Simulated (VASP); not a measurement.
# ZrS (Fm-3m) in VASP: further runs

The runs below take ZrS through single point, with PBE.

All numbers are computed with VASP 6.6.1; they aren't measurements. Logs are shortened: lines on timing, memory, paths and dates and some standing lists are left out, and cuts for length are marked.

## (1) Starting point

It takes space group Fm-3m (No. 225, cubic). The conventional cell has a = 5.247 Å, b = 5.247 Å, c = 5.247 Å, α = 90.00°, β = 90.00°, γ = 90.00°. Zr (site symmetry m-3m) has 6 S at 2.62 Å as nearest neighbours. Around S (site symmetry m-3m) lie 6 Zr at 2.62 Å.

The cell comes from a database or a generator and needn't be the stable form of this composition.

## (2) Single point, PBE

The input, INCAR:

```
PREC = Accurate ; ENCUT = 520
EDIFF = 1E-7 ; ISMEAR = -1
SIGMA = 0.05 ; LREAL = False
LASPH = True ; NELM = 100
ALGO = Normal ; ISIF = 2
LWAVE = False ; LCHARG = True
GGA = PE ; LELF = True
LVHAR = True ; NBANDS = 16
```

The input, KPOINTS:

```
Automatic mesh
0
Gamma
  11 11 11
```

The input, POSCAR:

```
ZrS
1.0
    0.0000000000      2.6235080000      2.6235080000
    2.6235080000      0.0000000000      2.6235080000
    2.6235080000      2.6235080000      0.0000000000
Zr S
1 1
Direct
    0.0000000000      0.0000000000      0.0000000000
    0.5000000000      0.5000000000      0.5000000000
```

Potentials or basis: VASP PAW PBE potentials, release 64 (Zr_sv, S).

On the command line:

```sh
$ cat potpaw_PBE.64/Zr_sv/POTCAR potpaw_PBE.64/S/POTCAR > POTCAR
$ mpirun -np 1 vasp_std > vasp.out
```

OUTCAR:

```text
PREC = Accurate
   ENCUT = 520
   EDIFF = 1E-7
   ISMEAR = -1
   LREAL = False
   LASPH = True
   NELM = 100
   ISIF = 2
   GGA = PE

 ion  position               nearest neighbor table
   1  0.000  0.000  0.000-   2 2.62   2 2.62   2 2.62   2 2.62   2 2.62   2 2.62
   2  0.500  0.500  0.500-   1 2.62   1 2.62   1 2.62   1 2.62   1 2.62   1 2.62

  LATTYP: Found a face centered cubic cell.
 ALAT       =     5.2470160000

  Lattice vectors:

 A1 = (   0.0000000000,   2.6235080000,   2.6235080000)
 A2 = (   2.6235080000,   0.0000000000,   2.6235080000)
 A3 = (   2.6235080000,   2.6235080000,   0.0000000000)

Analysis of symmetry for initial positions (statically):
=====================================================================
 Subroutine PRICEL returns:
 Original cell was already a primitive cell.

 Routine SETGRP: Setting up the symmetry group for a
 face centered cubic supercell.

 Subroutine GETGRP returns: Found 48 space group operations
 (whereof 48 operations were pure point group operations)
 out of a pool of 48 trial point group operations.

The static configuration has the point symmetry O_h .

Analysis of symmetry for dynamics (positions and initial velocities):
=====================================================================
 Subroutine PRICEL returns:
 Original cell was already a primitive cell.

 Routine SETGRP: Setting up the symmetry group for a
 face centered cubic supercell.

 Subroutine GETGRP returns: Found 48 space group operations
 (whereof 48 operations were pure point group operations)
 out of a pool of 48 trial point group operations.

The dynamic configuration has the point symmetry O_h .

 Subroutine INISYM returns: Found 48 space group operations
 (whereof 48 operations are pure point group operations),
 and found     1 'primitive' translations

----------------------------------------------------------------------------------------

                                     Primitive cell

  volume of cell :      36.1141

  direct lattice vectors                    reciprocal lattice vectors
     0.000000000  2.623508000  2.623508000    -0.190584515  0.190584515  0.190584515
     2.623508000  0.000000000  2.623508000     0.190584515 -0.190584515  0.190584515
     2.623508000  2.623508000  0.000000000     0.190584515  0.190584515 -0.190584515

  length of vectors
     3.710200595  3.710200595  3.710200595     0.330102063  0.330102063  0.330102063

  position of ions in fractional coordinates (direct lattice)
     0.000000000  0.000000000  0.000000000
     0.500000000  0.500000000  0.500000000

  ion indices of the primitive-cell ions
   primitive index   ion index
                 1           1
                 2           2

----------------------------------------------------------------------------------------

 KPOINTS: Automatic mesh

Automatic generation of k-mesh.
 Grid dimensions read from file:
 generate k-points for:   11   11   11

 Generating k-lattice:

  Cartesian coordinates                     Fractional coordinates (reciprocal lattice)
    -0.017325865  0.017325865  0.017325865     0.090909091  0.000000000  0.000000000
     0.017325865 -0.017325865  0.017325865     0.000000000  0.090909091  0.000000000
     0.017325865  0.017325865 -0.017325865     0.000000000  0.000000000  0.090909091

  Length of vectors
     0.030009278  0.030009278  0.030009278

  Shift w.r.t. Gamma in fractional coordinates (k-lattice)
     0.000000000  0.000000000  0.000000000

 Subroutine IBZKPT returns following result:
 ===========================================

 Found     56 irreducible k-points:

 Following reciprocal coordinates:
            Coordinates               Weight
  0.000000  0.000000  0.000000      1.000000
  0.090909  0.000000  0.000000      8.000000
  0.181818  0.000000  0.000000      8.000000
  0.272727  0.000000  0.000000      8.000000
  0.363636  0.000000  0.000000      8.000000
  0.454545  0.000000  0.000000      8.000000
[... 16 lines left out ...]
 -0.272727  0.181818  0.000000     24.000000
 -0.181818  0.181818  0.000000     12.000000
 [... further k-points ...]
   k-points           NKPTS =     56   k-points in BZ     NKDIM =     56   number of bands    NBANDS=     16
   number of dos      NEDOS =    301   number of ions     NIONS =      2
   total plane-waves  NPLWV =  21952
   dimension x,y,z NGX =    28 NGY =   28 NGZ =   28
   dimension x,y,z NGXF=    56 NGYF=   56 NGZF=   56
   ions per type =               1   1
   NGX,Y,Z   is equivalent  to a cutoff of  12.55, 12.55, 12.55 a.u.
   NGXF,Y,Z  is equivalent  to a cutoff of  25.09, 25.09, 25.09 a.u.
 SYSTEM =  unknown system
   PREC   = accura    normal or accurate (medium, high low for compatibility)
   ISTART =      0    job   : 0-new  1-cont  2-samecut
   ICHARG =      2    charge: 1-file 2-atom 10-const
   ISPIN  =      1    spin polarized calculation?
   LNONCOLLINEAR =      F non collinear calculations
   LSORBIT =      F    spin-orbit coupling
   LASPH  =      T    aspherical Exc in radial PAW
   ENCUT  =  520.0 eV  38.22 Ry    6.18 a.u.   6.90  6.90  6.90*2*pi/ulx,y,z
   NELM   =    100;   NELMIN=  2; NELMDL= -5     # of ELM steps
   EDIFF  = 0.1E-06   stopping-criterion for ELM
   LREAL  =      F    real-space projection
   EDIFFG = 0.1E-05   stopping-criterion for IOM
   NSW    =      0    number of steps for IOM
   IBRION =     -1    ionic relax: 0-MD 1-quasi-New 2-CG
   NFREE  =      0    steps in history (QN), initial steepest desc. (CG)
   ISIF   =      2    stress and relaxation
   ISYM   =      2    0-nonsym 1-usesym 2-fastsym
   POTIM  = 0.5000    time-step for ionic-motion
   TEBEG  =    0.0;   TEEND  =   0.0 temperature during run
   PSTRESS=    0.0 pullay stress
   NELECT =      18.0000    total number of electrons
   NUPDOWN=      -1.0000    fix difference up-down
   EMIN   =  10.00;   EMAX   =-10.00  energy-range for DOS
   EFERMI =   0.00;   METHOD = LEGACY
   ISMEAR =    -1;   SIGMA  =   0.05  broadening in eV -4-tet -1-fermi 0-gaus
   EFERMI_NEDOS =   21; number of points for ismear=-14 and -15
   IALGO  =     38    algorithm
   IMIX   =      4    mixing-type and parameters
     AMIX     =   0.40;   BMIX     =  1.00
     AMIX_MAG =   1.60;   BMIX_MAG =  1.00
  volume/ion in A,a.u.               =      18.06       121.86
  Fermi-wavevector in a.u.,A,eV,Ry     =   1.297996  2.452856 22.923000  1.684793
  Thomas-Fermi vector in A             =   2.429352
   LORBIT       =      0    0 simple, 1 ext, 2 COOP (PROOUT), +10 PAW based schemes
   GGA     = PE    functional components
   LHFCALC =     F    Hartree Fock is set to
   AEXX    =    0.0000 exact exchange contribution
   IVDW    =     0    specifies the selected vdW correction
   LEPSILON=     F    determine dielectric tensor
   LRPA    =     F    only Hartree local field effects (RPA)
 non-spin polarized calculation
  energy-cutoff  :      520.00
  volume of cell :       36.11
 maximum number of plane-waves:       982
   NGX = 13   NGY = 13   NGZ = 13

 number of electron      18.0000000 magnetization

 Free energy of the ion-electron system (eV)
  ---------------------------------------------------
  ext. energy  EPLUGINS =         0.00000000
  ---------------------------------------------------
  free energy    TOTEN  =       -15.40420173 eV

  energy without entropy =      -15.38997374  energy(sigma->0) =      -15.39708774

 E-fermi :  10.7769     XC(G=0): -11.3243

 val. band max:       10.7598463320   @ k =  -0.4545   0.1818   0.0000
 cond. band min:      10.8007565320   @ k =   0.2727   0.1818   0.0000
 fundamental gap:      0.0409102000
 Fermi energy:        10.7769080748

 k-point     1 :       0.0000    0.0000    0.0000
  band No.  band energies     occupation
      1     -39.2472      2.00000
      2     -17.2159      2.00000
      3     -17.2159      2.00000
      4     -17.2159      2.00000
      5      -5.1167      2.00000
      6       7.1946      2.00000
[... 8 lines left out ...]
     15      17.9501      0.00000
     16      23.0322      0.00000

 k-point     2 :       0.0909    0.0000    0.0000
  band No.  band energies     occupation
      1     -39.2452      2.00000
      2     -17.2445      2.00000
      3     -17.2183      2.00000
      4     -17.2183      2.00000
      5      -5.0130      2.00000
      6       6.5923      2.00000
[... 8 lines left out ...]
     15      18.2894      0.00000
     16      22.3509      0.00000

 k-point     3 :       0.1818    0.0000    0.0000
  band No.  band energies     occupation
      1     -39.2396      2.00000
      2     -17.3201      2.00000
      3     -17.2249      2.00000
      4     -17.2249      2.00000
      5      -4.7238      2.00000
      6       5.4316      2.00000
[... 8 lines left out ...]
     15      18.8777      0.00000
     16      21.4296      0.00000

 k-point     4 :       0.2727    0.0000    0.0000
  band No.  band energies     occupation
      1     -39.2324      2.00000
      2     -17.4168      2.00000
      3     -17.2334      2.00000
      4     -17.2334      2.00000
      5      -4.3147      2.00000
      6       4.2693      2.00000
[... 8 lines left out ...]
     15      18.7618      0.00000
     16      19.8082      0.00000
[... 324 lines left out ...]
 k-point    22 :      -0.3636    0.1818    0.0000
  band No.  band energies     occupation
      1     -39.2195      2.00000
      2     -17.5036      2.00000
      3     -17.3149      2.00000
      4     -17.2537      2.00000
      5      -3.7690      2.00000
      6       3.2737      2.00000
[... 8 lines left out ...]
     15      17.9131      0.00000
     16      18.3875      0.00000

 k-point    23 :      -0.2727    0.1818    0.0000
  band No.  band energies     occupation
      1     -39.2239      2.00000
      2     -17.4605      2.00000
      3     -17.3081      2.00000
      4     -17.2399      2.00000
      5      -3.9670      2.00000
      6       3.5788      2.00000
[... 8 lines left out ...]
     15      18.3623      0.00000
     16      18.9888      0.00000

 k-point    24 :      -0.1818    0.1818    0.0000
  band No.  band energies     occupation
      1     -39.2300      2.00000
      2     -17.4058      2.00000
      3     -17.2836      2.00000
      4     -17.2284      2.00000
      5      -4.2565      2.00000
      6       4.1257      2.00000
[... 8 lines left out ...]
     15      18.8884      0.00000
     16      19.0227      0.00000

 [... further k-points ...]

------------------------ aborting loop because EDIFF is reached ----------------------------------------

  FORCE on cell =-STRESS in cart. coord.  units (eV):
  Direction    XX          YY          ZZ          XY          YZ          ZX
  --------------------------------------------------------------------------------------
  -------------------------------------------------------------------------------------
  Total       -0.2911968     -0.2911968     -0.2911968      0.0000000     -0.0000000      0.0000000
  in kB      -12.9187348    -12.9187348    -12.9187348      0.0000000     -0.0000000      0.0000000
  external PRESSURE =     -12.9187348 kB  Pullay stress =       0.0000000 kB

 VOLUME and BASIS-vectors are now :
 -----------------------------------------------------------------------------
  energy-cutoff  :      520.00
  volume of cell :       36.11
      direct lattice vectors                 reciprocal lattice vectors
     0.000000000  2.623508000  2.623508000    -0.190584515  0.190584515  0.190584515
     2.623508000  0.000000000  2.623508000     0.190584515 -0.190584515  0.190584515
     2.623508000  2.623508000  0.000000000     0.190584515  0.190584515 -0.190584515

 POSITION                                       TOTAL-FORCE (eV/Angst)
 -----------------------------------------------------------------------------------
      0.00000      0.00000      0.00000        -0.000000     -0.000000     -0.000000
      2.62351      2.62351      2.62351         0.000000      0.000000      0.000000
 -----------------------------------------------------------------------------------
    total drift:                                0.000000      0.000000      0.000000

  FREE ENERGIE OF THE ION-ELECTRON SYSTEM (eV)
  ---------------------------------------------------
  free  energy   TOTEN  =       -15.4042017309 eV

  energy  without entropy=      -15.3899737445  energy(sigma->0) =      -15.39708774
```

Run time: 19 s. Hardware: 1 thread of Intel Xeon Platinum 8488C (Sapphire Rapids), shared host; peak memory 0.17 GiB.

What came out:

| Item | Value |
| --- | --- |
| Free energy | -15.4042 eV |
| Pressure | -1.3 GPa |
| Band gap on the k mesh | none (metal or under the smearing width) |

Levels at points of the mesh, in eV from the Fermi level:
```
           k point  band 7  band 8  band 9  band 10  band 11  band 12
(0.00, 0.00, 0.00)   -3.58   -3.58   -1.37    -1.37    -1.37    -0.70
```

## (3) Single point, PBE

The input, INCAR:

```
PREC = Accurate ; ENCUT = 520
EDIFF = 1E-7 ; ISMEAR = -1
SIGMA = 0.05 ; LREAL = False
LASPH = True ; NELM = 60
ALGO = Fast ; ISIF = 2
LWAVE = False ; LCHARG = False
GGA = PE ; NBANDS = 16
```

The input, KPOINTS:

```
regular mesh
0
Gamma
  11 11 11
```

POSCAR is that of step 2.

Potentials or basis: VASP PAW PBE potentials, release 64 (Zr_sv, S).

On the command line:

```sh
$ cat potpaw_PBE.64/Zr_sv/POTCAR potpaw_PBE.64/S/POTCAR > POTCAR
$ mpirun -np 1 vasp_std > vasp.out
```

Wall time 44 s (1 thread of Intel Xeon Platinum 8488C (Sapphire Rapids), shared host); peak memory 0.16 GiB.

Results (log left out):

```yaml
Free_energy: -15.4042 eV
Pressure: -1.3 GPa
Band_gap_on_the_k_mesh: none (metal or under the smearing width)
```

Levels at points of the mesh, in eV from the Fermi level:
```
           k point  band 5  band 6  band 7  band 8  band 9  band 10  band 11  band 12  band 13  band 14
(0.00, 0.00, 0.00)  -15.89   -3.58   -3.58   -3.58   -1.37    -1.37    -1.37    -0.70    -0.70     1.85
```
